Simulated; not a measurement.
**FePt₃**

Method: PBE, scalar-relativistic; collinear spin; PAW, 420 eV, Γ-centred 10×10×10 mesh, 0.05 eV Gaussian smearing. The datasets are the program's generated set soft_2.

```yaml
crystal:
  lattice:
    - [3.91142, 0.00000, 0.00000]
    - [0.00000, 3.91142, 0.00000]
    - [0.00000, 0.00000, 3.91142]
  atoms:
    - { symbol: Fe, position: [0.00000, 0.00000, 0.00000] }
    - { symbol: Pt, position: [0.00000, 0.50000, 0.50000] }
    - { symbol: Pt, position: [0.50000, 0.00000, 0.50000] }
    - { symbol: Pt, position: [0.50000, 0.50000, 0.00000] }
```

The chain of runs began from a cell as deposited in COD, expanded in volume.

The geometry is fixed. Moments are started on Fe in several ways. q is the propagation vector of an order in a doubled cell, in units of this cell's reciprocal vectors; doubled cells take an equivalent mesh or are counted from a ferromagnetic run in the same cell, unless said otherwise. Energies count from the first row, the state in which the cell was relaxed.

The starts:
- ferromagnetic
- no spin polarisation
- antiparallel, q = (0, 0, 1/2)
- antiparallel, q = (0, 1/2, 1/2)
- antiparallel, q = (1/2, 1/2, 1/2)
- small parallel moments

Question: Which start ends lowest, and how far above it lies the solution without spin polarisation?

Answer: Lowest: antiparallel, q = (0, 1/2, 1/2). Without spin polarisation the energy is 311 meV/atom higher.

```tsv
start	largest typed moment (μB)	ΔE (meV/atom)	gap on the mesh (eV)	P (GPa)	final spin moments (μB)
ferromagnetic	3.67	0.0	metal	0.0	Fe 3.32; Pt 0.37
no spin polarisation	0.00	292.7	metal	-8.7	none
antiparallel, q = (0, 0, 1/2)	2.50	-13.8	metal	-0.8	Fe 3.35, -3.35; Pt 0.16, -0.16
antiparallel, q = (0, 1/2, 1/2)	2.50	-18.4	metal	-1.1	Fe 3.32, -3.32
antiparallel, q = (1/2, 1/2, 1/2)	2.50	6.6	metal	-0.1	Fe 3.39, -3.39
small parallel moments	0.50	0.0	metal	0.0	Fe 3.32; Pt 0.37
```

The moments on the other atoms differ between rows, so the energies hold more than the order of the magnetic atoms.

Without spin polarisation the pressure is 7.5 GPa lower than in the lowest state, so the magnetic solution wants the larger cell.

Only orders that fit these small cells were tried, so the real crystal's order may be another.

These numbers lack spin–orbit coupling. Site moments are of spin, integrated over atomic spheres.

Cost: 7 of the runs behind this (inputs of 4 to 8 atoms) needed 1.6 s to 5 min of wall time each (median 12 s), on 4 threads of Arm Neoverse V2. Launch command: `dft run input.yaml --threads 4 --pin off --max-ram 7168MiB --backend cpu --events-out ev --progress --plain --runs-dir out`. The hosts were shared, and the program was a development build.
